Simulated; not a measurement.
# Fe15Co: pressure against volume

Fe15Co, Pm-3m, a = 5.675 Å. The structure is a Materials Project entry; whether it is the stable form wasn't checked. The program: PBE, PAW, 420 eV, Γ-centred 6×6×6 mesh on 16 atoms, Gaussian smearing 0.10 eV; collinear spin, largest moment 2.4 μB. Shape and atoms are relaxed at each volume; pressure is positive in compression.

```
V (Å³/atom) P (GPa)
     10.736    13.23
     11.079     5.89
     11.422     0.00
     11.764    -4.96
     12.107        ?
```

Take V0 = 11.422 Å³/atom, fit the third-order Birch–Murnaghan form to the other rows, and predict the missing pressure.

With the Eulerian strain f = ½[(V0/V)^(2/3) − 1] and y = P/[3f(1 + 2f)^(5/2)], the form is the line y = B0 + 1.5 B0 (B0′ − 4) f. Rows (f, y): 0.02108, 188.7; 0.01027, 181.7; -0.00974, 178.3. Means f = 0.007203, y = 182.90; Σ(Δf)² = 0.0004890, ΣΔfΔy = 0.1547; the slope is their ratio. y = 180.6 + 316.4 f GPa, so B0 = 180.6 GPa and B0′ = 4 + 2 × (316.4)/(3 × 180.6) = 5.17. At V = 12.107, f = -0.01904, y = 174.58 and P = -9.05 GPa. The run gave -9.11 GPa, so the fit is 0.06 GPa too high, within the rms miss on the fitted rows (0.07 GPa). The form still works here, 33 % of the fitted range beyond its end.

Only parallel moments were tried here.

Cost: 5 runs of about 69 core-minutes in all, on Intel Xeon Processor @ 2.50GHz (Skylake/Cascade Lake) (shared hosts).